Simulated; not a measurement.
Write the native input for the program that does the following.

* Task: band structure
* Functional: PBEsol
* Potentials or basis: all-electron LAPW, scalar-relativistic
* Cutoff: 178 eV (chosen from the basis error)
* Basis error allowed: 0.002 eV/atom
* k mesh: 7 × 7 × 7
* Occupations: fermi-dirac, width 0.05 eV
* Spin: no spin polarisation

The system is Mg2Ge.

```
Ge Mg
1.0
     0.00000    3.18900    3.18900
     3.18900    0.00000    3.18900
     3.18900    3.18900    0.00000
Ge Mg
1 2
Direct
  0.00000 0.00000 0.00000
  0.75000 0.75000 0.75000
  0.25000 0.25000 0.25000
```

One way to write it, as run:

input.yaml

```yaml
crystal:
  lattice:
    - [0.0, 3.189, 3.189]
    - [3.189, 0.0, 3.189]
    - [3.189, 3.189, 0.0]
  atoms:
    - { symbol: Ge, position: [0.0, 0.0, 0.0] }
    - { symbol: Mg, position: [0.75, 0.75, 0.75] }
    - { symbol: Mg, position: [0.25, 0.25, 0.25] }
kpoints:
  mp_grid: { grid: [7, 7, 7] }
  band_path:
    path:
      - [0.0, 0.0, 0.0]
      - [0.5, 0.0, 0.5]
      - [0.5, 0.25, 0.75]
      - [0.375, 0.375, 0.75]
      - [0.0, 0.0, 0.0]
      - [0.5, 0.5, 0.5]
      - [0.625, 0.25, 0.625]
      - [0.5, 0.25, 0.75]
    npoints: 12
scf:
  occupations: { method: fermi_dirac, width: 0.05 }
hamiltonian:
  xc: pbesol
  pseudopotentials: { kind: all_electron, lapw: { basis_error: 0.002 } }
output:
  forces: true
  stress: true
  eigenvalues: true
```

Potentials or basis: all-electron LAPW, scalar-relativistic.

Command:

```sh
$ dft run input.yaml --threads 2 --pin off --max-ram 6144MiB --backend cpu --events-out ev --progress --plain --runs-dir out
```

Results of the run:

* Pressure: -0.4 GPa
* Band gap on the k mesh: 0.22 eV, indirect (least direct gap 1.00 eV)
* Band gap along the path: 0.08 eV, indirect (least direct gap 1.00 eV)

Caveat: the mesh misses the band edges, which the band path finds closer together.

Run time: 5.9 s on 2 threads of Arm Neoverse V2 (shared host), peak memory 0.26 GiB.
